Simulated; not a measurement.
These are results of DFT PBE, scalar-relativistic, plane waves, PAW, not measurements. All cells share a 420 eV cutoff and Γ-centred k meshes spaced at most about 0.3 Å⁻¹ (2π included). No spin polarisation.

All energies are static (0 K, no zero-point motion).

Problem. Which of these relaxed structures of LaCl₃ is the lowest in energy?
A.

```cif
data_structure
_symmetry_space_group_name_H-M 'P6_3/m'
_symmetry_Int_Tables_number 176
_cell_length_a 7.5954
_cell_length_b 7.5954
_cell_length_c 4.3883
_cell_angle_alpha 90.000
_cell_angle_beta 90.000
_cell_angle_gamma 120.000
_cell_volume 219.25
loop_
_atom_site_label
_atom_site_type_symbol
_atom_site_symmetry_multiplicity
_atom_site_Wyckoff_symbol
_atom_site_fract_x
_atom_site_fract_y
_atom_site_fract_z
_atom_site_occupancy
La1 La 2 c 0.66667 0.33333 0.75000 1
Cl1 Cl 6 h 0.60822 0.69436 0.75000 1
```

B.

```cif
data_structure
_symmetry_space_group_name_H-M 'Pm-3m'
_symmetry_Int_Tables_number 221
_cell_length_a 4.4994
_cell_length_b 4.4994
_cell_length_c 4.4994
_cell_angle_alpha 90.000
_cell_angle_beta 90.000
_cell_angle_gamma 90.000
_cell_volume 91.09
loop_
_atom_site_label
_atom_site_type_symbol
_atom_site_symmetry_multiplicity
_atom_site_Wyckoff_symbol
_atom_site_fract_x
_atom_site_fract_y
_atom_site_fract_z
_atom_site_occupancy
La1 La 1 a 0.00000 0.00000 0.00000 1
Cl1 Cl 3 c 0.00000 0.50000 0.50000 1
```

Solution. A. The other, B, lies 0.49 eV/atom higher. Forms: A P6_3/m; B Pm-3m. Counting Cl atoms around La (those within 1.25 times the shortest such distance or 1.15 times the sum of covalent radii): A has La 9; B has La 12. Origin: A, reached from a Materials Project cell; B, invented.

Cells relaxed within their symmetry can be saddle points. Some types were kept out of the candidates beforehand, so the set may lack a known form.
